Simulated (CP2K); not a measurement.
## W2C in CP2K: the effect of functional

W2C:

```
CELL_PARAMETERS angstrom
3.07005 0.00000 0.00000
-1.53502 2.65874 0.00000
0.00000 0.00000 4.67843
ATOMIC_POSITIONS crystal
W 0.66667 0.33333 0.25367
W 0.33333 0.66667 0.74633
C 0.00000 0.00000 0.00000
```

The cell comes from a database or a generator and needn't be the stable form of this composition.

Alike in all runs:

| Item | Value |
| --- | --- |
| Program | CP2K 2026.2 |
| Task | band structure |
| k mesh | 10 × 10 × 6 |
| Occupations | fermi-dirac, width 0.05 eV |
| Spin | no spin polarisation |

```csv
functional,potentials or basis,pressure (GPa),largest force (eV/Å)
LDA,"GTH_POTENTIALS W GTH-PADE-q14, C GTH-PADE-q4; TZVP-MOLOPT-PBE-GTH basis",-92.1,1.45
PBE,"POTENTIAL_UZH W GTH-PBE-q14, C GTH-PBE-q4; TZVP-MOLOPT-PBE-GTH basis",-4.0,0.02
PBEsol,"POTENTIAL_UZH W GTH-PBE-q14, C GTH-PBE-q4; TZVP-MOLOPT-PBE-GTH basis",-10.4,0.12
RPBE,"POTENTIAL_UZH W GTH-PBE-q14, C GTH-PBE-q4; TZVP-MOLOPT-PBE-GTH basis",-1.6,0.01
revPBE,"POTENTIAL_UZH W GTH-PBE-q14, C GTH-PBE-q4; TZVP-MOLOPT-PBE-GTH basis",-2.3,0.01
BLYP,"GTH_POTENTIALS W GTH-BLYP-q14, C GTH-BLYP-q4; TZVP-MOLOPT-PBE-GTH basis",?,?
r2SCAN,"POTENTIAL_UZH W GTH-SCAN-q14, C GTH-SCAN-q4; TZVP-MOLOPT-SCAN-GTH basis",-10.0,0.07
```

Task: What does the run with functional BLYP give?

Result: Pressure -2.9 GPa; largest force 0.45 eV/Å.

Caveats: the basis of atomic orbitals isn't converged, which shifts pressures, moduli and gaps; the potentials were made for another functional, which shifts forces and pressure (some runs); the pressure on the cell as given is tens of GPa (some runs); forces of over 1 eV/Å show positions far from the minimum, so gaps and moduli don't describe the material at rest (some runs).

Wall time of the runs with 3 atoms in the input: revPBE band structure, 2.2 min; RPBE band structure, 2.2 min; PBE band structure, 2.3 min; LDA band structure, 2.5 min; BLYP band structure, 2.8 min; PBEsol band structure, 4.2 min; r2SCAN band structure, 8.8 min. They ran on one thread of Arm Neoverse V1. Launch command: `OMP_NUM_THREADS=1 cp2k.psmp -i w2c_bands.inp -o w2c_bands.out`. This isn't a like-for-like benchmark. The hosts were shared with other jobs, which can slow a run.
